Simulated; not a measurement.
Ti2CuNi: the effect of functional

The system is Ti2CuNi.

```
CELL_PARAMETERS angstrom
2.87372 0.00000 0.00000
0.00000 4.25110 0.00000
0.00000 0.00000 4.52262
ATOMIC_POSITIONS crystal
Cu 0.00000 0.50000 0.31010
Ni 0.00000 0.00000 0.68951
Ti 0.50000 0.50000 0.77934
Ti 0.50000 0.00000 0.22105
```

The cell comes from a database or a generator and needn't be the stable form of this composition.

Alike in all runs:

- Program: an electronic-structure code
- Task: band structure
- Potentials or basis: all-electron LAPW, scalar-relativistic
- Basis error allowed: 0.002 eV/atom
- k mesh: 9 × 6 × 6
- Occupations: fermi-dirac, width 0.05 eV
- Spin: collinear spin, ferromagnetic start
- Starting moments: [0.6, 1.0, 1.0, 1.0] μB

**Question.** One run gave: pressure -4.1 GPa; moment 0.00 μB; largest force 0.15 eV/Å. Which functional did it use?
A. r2SCAN
B. LDA
C. PBEsol

**Answer.** C.

```tsv
functional	cutoff	pressure (GPa)	moment (μB)	largest force (eV/Å)
PBEsol	264 eV (chosen from the basis error)	-4.1	0.00	0.15
LDA	264 eV (chosen from the basis error)	-9.4	0.00	0.21
r2SCAN	265 eV (chosen from the basis error)	-0.9	0.80	0.17
```

Caveats: the starting moments weren't kept (some runs).

Wall times with 4 atoms in the input: LDA band structure, 80 s; PBEsol band structure, 97 s; r2SCAN band structure, 1.7 min. They ran on 4 threads of Arm Neoverse V2. Each time covers all that its run computed. The hosts were shared, so the times are rough. The program was a development build.
